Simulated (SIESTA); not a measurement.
# Mg3Sb2 (P-3m1) in SIESTA: equation of state, part 2 of 2

SIESTA 5.4.2.

## 5. Single point, PBE, 26.87 Å³/atom

Contents of Mg3Sb2.fdf:

```
SystemName                      Mg3Sb2
SystemLabel                     Mg3Sb2
NumberOfSpecies                 2
NumberOfAtoms                   5
%block ChemicalSpeciesLabel
  1  51 Sb
  2  12 Mg
%endblock ChemicalSpeciesLabel

LatticeConstant                 1.0 Ang
%block LatticeVectors
     4.6123452552     0.0000000000     0.0000000000
    -2.3061726276     3.9944081620     0.0000000000
     0.0000000000     0.0000000000     7.2919749081
%endblock LatticeVectors
AtomicCoordinatesFormat         Fractional
%block AtomicCoordinatesAndAtomicSpecies
     0.6666666667     0.3333333333     0.7650000000  1  Sb
     0.3333333333     0.6666666667     0.2350000000  1  Sb
     0.0000000000     0.0000000000     0.0000000000  2  Mg
     0.6666666667     0.3333333333     0.3700000000  2  Mg
     0.3333333333     0.6666666667     0.6300000000  2  Mg
%endblock AtomicCoordinatesAndAtomicSpecies

%block kgrid.MonkhorstPack
    7   0   0  0.0
    0   7   0  0.0
    0   0   4  0.0
%endblock kgrid.MonkhorstPack
XC.Functional                   GGA
XC.Authors                      PBE
PAO.BasisSize                   DZP
PAO.EnergyShift                 0.003 Ry
Mesh.Cutoff                     800 Ry
OccupationFunction              FD
ElectronicTemperature           0.05 eV
MaxSCFIterations                120
SCF.MustConverge                false
SCF.Mixer.Method                Pulay
SCF.Mixer.Weight                0.25
SCF.Mixer.History               8
SCF.DM.Tolerance                5.0e-05
SCF.H.Tolerance                 1.0e-03 eV
WriteForces                     true
Charge.Mulliken                 end
%block PAO.Basis
  Sb 4
  n=5 0 2
    5.984 0.000
  n=5 1 2
    7.890 0.000
  n=4 2 2
    3.483 0.000
  n=5 2 1
    7.890
  Mg 4
  n=2 0 2
    2.604 0.000
  n=3 0 2
    8.245 0.000
  n=2 1 2
    2.943 0.000
  n=3 1 1
    8.245
%endblock PAO.Basis
```

Potentials or basis: PseudoDojo 0.4 standard (PBE files), DZP (energy shift 0.003 Ry; two zetas on semicore shells).

Started as:

```
siesta Mg3Sb2.fdf > Mg3Sb2.out 2>&1
```

Mg3Sb2.out:

```text
Version         : 5.4.2

[... 6 lines left out ...]
 NOTE: Please see the manual for full details and compatibility measures.

reinit: Reading from file Mg3Sb2.fdf

reinit: -----------------------------------------------------------------------
reinit: System Name: Mg3Sb2
reinit: -----------------------------------------------------------------------
reinit: System Label: Mg3Sb2
reinit: -----------------------------------------------------------------------

initatom: Reading input for the pseudopotentials and atomic orbitals ----------
Species number:   1 Atomic number:   51 Label: Sb
Species number:   2 Atomic number:   12 Label: Mg

Ground state valence configuration (from tables):   5s02  5p03  5d00  4f00
Ground state valence configuration (from tables):   3s02  3p00  3d00  4f00

---- Processing specs for species: Sb
Reading pseudopotential information in PSML from:
  Sb.psml
PSML file version: 1.1
Using libxc ids:  101 130
GGA--PBE XC_GGA_X_PBE--XC_GGA_C_PBE pb
Semicore shell(s) with 10 electrons included in the valence for Sb

---- Processing specs for species: Mg
Reading pseudopotential information in PSML from:
  Mg.psml
PSML file version: 1.1
Using libxc ids:  101 130
GGA--PBE XC_GGA_X_PBE--XC_GGA_C_PBE pb
Semicore shell(s) with  8 electrons included in the valence for Mg

---- Pseudopotential check for Sb

Pseudized shells:
5s( 2.00) rc: 1.80
5p( 3.00) rc: 2.10
4d(10.00) rc: 1.80
Valence configuration for ps generation: 4d:5s:5p: Total charge:  15.000000
Semicore shell(s): 4d

---- Pseudopotential check for Mg

Pseudized shells:
[... 624 lines left out ...]
siesta:      2   -0.000009    0.000005   -0.613734
siesta:      3   -0.000000    0.000000   -0.000000
siesta:      4    0.000013   -0.000007   -0.251903
siesta:      5   -0.000013    0.000007    0.251903
siesta: ----------------------------------------
siesta:    Tot   -0.000000   -0.000000   -0.000000

siesta: Stress tensor (static) (eV/Ang**3):
siesta:    -0.005851    0.000024   -0.000000
siesta:     0.000024   -0.005823    0.000000
siesta:    -0.000000    0.000000   -0.013481

siesta: Cell volume =        134.344353 Ang**3

siesta: Pressure (static):
siesta:                Solid            Molecule  Units
siesta:           0.00009133          0.00001432  Ry/Bohr**3
siesta:           0.00838538          0.00131504  eV/Ang**3
siesta:          13.43485456          2.10692332  kBar

Basis Enthalpy Calculation:
    Basis Pressure for species 1(Sb) :      0.2000000 GPa
    Basis Pressure for species 2(Mg) :      0.2000000 GPa

    Orbital volume contribution        =           5.423007 eV
    (Free)E + p_basis*V_orbitals       =       -9793.040318 eV
    (Free)Eharris+ p_basis*V_orbitals  =       -9793.040318 eV

mulliken: Atomic and Orbital Populations:

Species: Sb
Atom  Qatom  Qorb
               5s      5s      5py     5pz     5px     5py     5pz     5px
               4dxy    4dyz    4dz2    4dxz    4dx2-y2 4dxy    4dyz    4dz2
               4dxz    4dx2-y2 5dxy    5dyz    5dz2    5dxz    5dx2-y2
   1 15.653   1.617   0.058   1.231   1.564   1.231  -0.012  -0.237  -0.012
              1.963   1.963   1.965   1.963   1.963   0.042   0.043   0.041

              0.043   0.042   0.021   0.047   0.048   0.047   0.021
   2 15.653   1.617   0.058   1.231   1.564   1.231  -0.012  -0.237  -0.012
              1.963   1.963   1.965   1.963   1.963   0.042   0.043   0.041

              0.043   0.042   0.021   0.047   0.048   0.047   0.021

Species: Mg
Atom  Qatom  Qorb
               2s      2s      3s      3s      2py     2pz     2px     2py
               2pz     2px     3py     3pz     3px
   3  9.913   1.957   0.036   0.395   0.151   1.972   1.973   1.972   0.043
              0.042   0.044   0.448   0.430   0.448
   4  9.391   1.964   0.033   0.022   0.295   1.976   1.976   1.976   0.040
              0.041   0.040   0.340   0.347   0.340
   5  9.391   1.964   0.033   0.022   0.295   1.976   1.976   1.976   0.040
              0.041   0.040   0.340   0.347   0.340

mulliken: Qtot =       60.000

Mulliken Atomic Populations:
Atom #   charge [q] valence [e]  Species
     1    -0.652898   15.652898  Sb
     2    -0.652898   15.652898  Sb
     3     0.087418    9.912582  Mg
     4     0.609189    9.390811  Mg
     5     0.609189    9.390811  Mg
 Total     0.000000

Job completed
```

What came out:

```
Free energy            : -9798.4633 eV
Pressure               : 1.3 GPa
Largest force          : 0.614 eV/Å
Band gap on the k mesh : 0.22 eV, indirect (least direct gap 1.06 eV)
```

Caveat: spin-orbit coupling is left out, which moves the levels of the heavy elements; an odd mesh through Γ misses points on the zone boundary, where band edges often lie; the basis of atomic orbitals isn't converged, which shifts pressures, moduli and gaps.

## 6. Single point, PBE, 27.40 Å³/atom

Mg3Sb2.fdf: that of step 5 with these lines changed.

```diff
@@ -11,5 +11,5 @@
 %block LatticeVectors
-     4.6123452552     0.0000000000     0.0000000000
-    -2.3061726276     3.9944081620     0.0000000000
-     0.0000000000     0.0000000000     7.2919749081
+     4.6422963883     0.0000000000     0.0000000000
+    -2.3211481942     4.0203466041     0.0000000000
+     0.0000000000     0.0000000000     7.3393267213
 %endblock LatticeVectors
```

Potentials or basis: PseudoDojo 0.4 standard (PBE files), DZP (energy shift 0.003 Ry; two zetas on semicore shells).

Started as:

```
siesta < Mg3Sb2.fdf > Mg3Sb2.out 2>&1
```

The run converged. Its results:

```yaml
Free_energy: -9798.4779 eV
Pressure: 0.5 GPa
Largest_force: 0.541 eV/Å
Band_gap_on_the_k_mesh: 0.20 eV, indirect (least direct gap 0.96 eV)
```

Caveat: spin-orbit coupling is left out, which moves the levels of the heavy elements; an odd mesh through Γ misses points on the zone boundary, where band edges often lie; the basis of atomic orbitals isn't converged, which shifts pressures, moduli and gaps.

## 7. Single point, PBE, 27.92 Å³/atom

Mg3Sb2.fdf: that of step 6 with these lines changed.

```diff
@@ -11,5 +11,5 @@
 %block LatticeVectors
-     4.6422963883     0.0000000000     0.0000000000
-    -2.3211481942     4.0203466041     0.0000000000
-     0.0000000000     0.0000000000     7.3393267213
+     4.6718659523     0.0000000000     0.0000000000
+    -2.3359329762     4.0459545978     0.0000000000
+     0.0000000000     0.0000000000     7.3860752856
 %endblock LatticeVectors
```

Started as:

```
siesta < Mg3Sb2.fdf > Mg3Sb2.out 2>&1
```

The run converged. Its results:

- Free energy: -9798.4788 eV
- Pressure: -0.3 GPa
- Largest force: 0.476 eV/Å
- Band gap on the k mesh: 0.18 eV, indirect (least direct gap 0.86 eV)

Caveat: spin-orbit coupling is left out, which moves the levels of the heavy elements; an odd mesh through Γ misses points on the zone boundary, where band edges often lie; the basis of atomic orbitals isn't converged, which shifts pressures, moduli and gaps.

## 8. Equation of state, PBE

No new run: the results of the series are fitted here.

Results:

```yaml
Equilibrium_volume: 27.69 Å³/atom
Bulk_modulus_at_fixed_shape_and_positions: 41 GPa
Pressure_derivative_of_the_bulk_modulus: 3.8
```

Energy against volume, from the lowest point:
| volume (Å³/atom) | energy (meV/atom) |
| --- | --- |
| 24.762 | 47.84 |
| 25.288 | 31.03 |
| 25.815 | 18.24 |
| 26.342 | 9.04 |
| 26.869 | 3.09 |
| 27.396 | 0.17 |
| 27.923 | 0.00 |

Caveat: the cell was scaled at fixed shape and fractional positions, which overstates the stiffness of a crystal with free parameters, most of all of layers and chains; the basis of atomic orbitals isn't converged, which shifts pressures, moduli and gaps. Spin-orbit coupling is left out, which matters for the levels of Sb.
